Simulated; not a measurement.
## BN: stiffness from a series of strains

```yaml
crystal:
  lattice:
    - [0.00000, 1.80750, 1.80750]
    - [1.80750, 0.00000, 1.80750]
    - [1.80750, 1.80750, 0.00000]
  atoms:
    - { symbol: B, position: [0.00000, 0.00000, 0.00000] }
    - { symbol: N, position: [0.75000, 0.75000, 0.75000] }
```

Atoms are numbered in the order listed.

The geometry is COD entry 9008834, unchecked; take it as a test cell.

The calculation used DFT, LDA, all-electron LAPW, scalar-relativistic.

Settings: a Γ-centred 11×11×11 k mesh, Fermi–Dirac smearing of 0.02 eV, basis error target 0.5 meV/atom, no spin polarisation.

The strain is applied along the Cartesian axes of the cell as listed (the other components stay zero). Fractional coordinates are held (clamped ions).

σ is the change of stress from the unstrained cell, whose pressure is -10.85 GPa (positive in compression); in σ tension is positive, so slopes are stress–strain coefficients at that pressure.

Only quantities that a quadratic follows smoothly over the whole series are listed; rougher ones are left out.

```csv
εxx = εyy,σzz (GPa),σxx (GPa)
-0.0200,-6.92,-20.22
-0.0100,-3.29,-9.70
0.0000,0.00,0.00
0.0200,5.70,17.13
```

Task: Fit the series and read off the stiffness at zero strain.

Result: Least-squares fits y = p0 + p1 x + p2 x² to the rows give σzz (GPa): p1 = 315, p2 = -1500; σxx (GPa): p1 = 934, p2 = -3900. So 2 C12 = 315 GPa and C11 + C12 = 934 GPa.

Task: One run, at εxx = εyy = 0.0100, is withheld. Predict its row.

Result: The fits give 3.01, 8.96; the run gave 2.99, 8.93.

Timing: 5 timed runs behind this (inputs of 2 atoms) needed 6.9 to 12 s of wall time each (median 11 s), on one thread of Intel Xeon Platinum 8488C (Sapphire Rapids). Launch command: `dft run input.yaml --threads 1 --pin off --max-ram 3072MiB --backend cpu --events-out ev --progress --plain --runs-dir out`. The hosts were shared, and the program was a development build.
